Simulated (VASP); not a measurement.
Here is a VASP 6.6.1 calculation.

The input INCAR:

```
PREC     = Accurate       # precision mode
ENCUT    = 520            # plane-wave cutoff, eV
EDIFF    = 1E-6           # SCF threshold, eV
ISMEAR   = -5             # smearing method
SIGMA    = 0.05           # smearing width, eV
LREAL    = F              # projectors in reciprocal space
LASPH    = T              # aspherical terms in the spheres
NELM     = 100            # most SCF steps
ALGO     = Fast           # electronic algorithm
ISIF     = 2              # what is computed and relaxed
LWAVE    = F              # write WAVECAR
LCHARG   = F              # write CHGCAR
GGA      = BF             # functional
LUSE_VDW = T            
ZAB_VDW  = -1.8867      
LORBIT   = 11             # projections on sites
```

KPOINTS

```
regular mesh
0
Gamma
  6 6 6
```

POSCAR

```
K2S
5.2424
    0.000000000000      0.707107328952      0.707107328952
    0.707107328952      0.000000000000      0.707107328952
    0.707107328952      0.707107328952      0.000000000000
K S
2 1
Direct
    0.2500000000      0.2500000000      0.2500000000
    0.7500000000      0.7500000000      0.7500000000
    0.0000000000      0.0000000000      0.0000000000
```

Potentials or basis: VASP PAW PBE potentials, release 64 (K_sv, S).

Run with:

```sh
$ cat potpaw_PBE.64/K_sv/POTCAR potpaw_PBE.64/S/POTCAR > POTCAR
$ mpirun -np 1 vasp_std > vasp.out
```

Q: What does it give for the band gap on the k mesh?

A: 2.39 eV, indirect (least direct gap 2.57 eV).

Q: What does it give for the pressure?

A: 0.9 GPa.

Caveat: the PAW data sets were made with another functional, which shifts forces and pressure a little. A k mesh can miss the band edges.

Timing: the VASP run behind this (3 atoms in its input) needed 2.9 min on one MPI rank of Intel Xeon Platinum 8559C (Emerald Rapids). The host was shared with other jobs, which can slow a run.
